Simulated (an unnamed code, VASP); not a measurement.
**One calculation of CuO (Tenorite), two programs**

```xyz
4
Lattice="2.2940 -1.6764 0.0000 2.2940 1.6764 0.0000 -0.8327 0.0000 4.9546" Properties=species:S:1:pos:R:3 pbc="T T T"
Cu    0.7307   -0.8382    2.4773
Cu    1.1470    0.8382    0.0000
O     1.6695    0.2736    3.7160
O     2.0859   -0.2736    1.2387
```

Change from the starting cell: volume scaled by 0.94.

Alike in both runs: task single point; functional PBEsol; k mesh 10 × 10 × 5; occupations fermi-dirac, width 0.05 eV; no spin polarisation.

```csv
,VASP,unnamed code
version,VASP 6.6.1,unnamed code
potentials or method,"VASP PAW PBE potentials, release 64 (Cu, O)",unnamed-code PAW
plane-wave cutoff (eV),520,420
valence electrons in the cell,34,50
```

|  | VASP | unnamed code | unnamed code less VASP |
| --- | --- | --- | --- |
| gap on the k mesh at the Fermi level (eV) | none | none | - |
| pressure (GPa) | 10.5 | 9.7 | -0.82 |
| largest component of the traceless stress (GPa) | 2.28 | 2.19 | -0.094 |
| rms of the force components (eV/Å) | 0.044 | 0.063 | +0.0193 |

Atom by atom the forces differ by 0.019 eV/Å (rms over components). A gap of «none» marks a metal or a gap that the smearing closes. The two sets of potentials don't hold the same shells in valence.

Caveats: the run has no spin polarisation; semilocal functionals often make such compounds metallic where correlation or magnetic order opens a gap, which also shifts bond lengths; the PAW data sets were made with another functional, which shifts forces and pressure a little (VASP); the pressure holds a Pulay correction of +0.8 GPa for the finite cutoff (unnamed code); the PAW data sets come from PBE, with cores solved anew for the run's functional, which leaves a small shift of forces and pressure (unnamed code).

Run times:

|  | VASP | unnamed code |
| --- | --- | --- |
| wall time | not given | 11 s |
| run on | 1 core | 1 thread |
| processor | AMD EPYC 9R45 (Zen 5) | Intel Xeon at 2.3 GHz |
| launch command | `mpirun -np 1 vasp_std > vasp.out` | `dft run input.yaml --threads 1 --pin off --max-ram 3584MiB --backend cpu --events-out ev --progress --plain --runs-dir out` |

Each time is that of a single run on a shared host, so it is rough. A time includes anything else that the run computed. The unnamed code was a development build.
